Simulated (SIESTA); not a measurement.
## CuO (Tenorite) under changes of volume

One of the cells (10.163 Å³/atom); the others are scaled copies at fixed shape and fractional positions:

```xyz
4
Lattice="2.3447 -1.7134 0.0000 2.3447 1.7134 0.0000 -0.8606 0.0000 5.0594" Properties=species:S:1:pos:R:3 pbc="T T T"
Cu    0.7420   -0.8457    2.5297
Cu    1.1723    0.8457    0.0000
O     1.6421    0.2841    3.8133
O     2.0724   -0.2841    1.2836
```

```yaml
Program: SIESTA 5.4.2
Functional: LDA
Potentials_or_basis: PseudoDojo 0.4 standard (LDA files)
Basis: DZP (energy shift 0.003 Ry; two zetas on semicore shells)
Grid_cutoff: 800 Ry
Energy_shift: 0.003 Ry
k_mesh: 10 × 10 × 5
Occupations: fermi-dirac, width 0.05 eV
Spin: no spin polarisation
```

| volume (Å³/atom) | energy over the lowest point (meV/atom) | pressure (GPa) | largest force (eV/Å) |
| --- | --- | --- | --- |
| 9.553 | 2.02 | 3.9 | 0.953 |
| 9.756 | 0.00 | -0.6 | 0.879 |
| 9.959 | 3.29 | -4.5 | 0.808 |
| 10.163 | 11.28 | -8.0 | 0.754 |
| 10.366 | ? | ? | ? |
| 10.569 | 39.40 | -13.9 | 0.733 |
| 10.772 | 58.56 | -16.3 | 0.732 |

Question: What does the run at 10.366 Å³/atom give?

Answer: Energy over the lowest point 23.48 meV/atom; pressure -11.1 GPa; largest force 0.740 eV/Å.

Worked out: A Birch-Murnaghan fit of order 3 (a polynomial in V^(-2/3)) to the other rows has its minimum at 9.73 Å³/atom with B0 = V·E''(V) = 204 GPa and B' = 4.7 at fixed shape and positions, which overstates the stiffness. It gives 23.49 meV/atom at 10.366 Å³/atom, against the run's 23.48, and -dE/dV = -11.1 GPa, against -11.1.

Energies are extrapolated to zero smearing.

Caveats: short orbitals over semicore shells can move pressures by several GPa; the basis of atomic orbitals isn't converged, which shifts pressures, moduli and gaps; the run has no spin polarisation.

Timing: 7 timed runs behind this (LDA single point; inputs of 4 atoms) took 52 to 61 s of wall time each (median 57 s), on one thread of Arm Neoverse V1. Launch command of the longest: `siesta < CuO.fdf > CuO.out 2>&1`. The hosts were shared with other jobs.
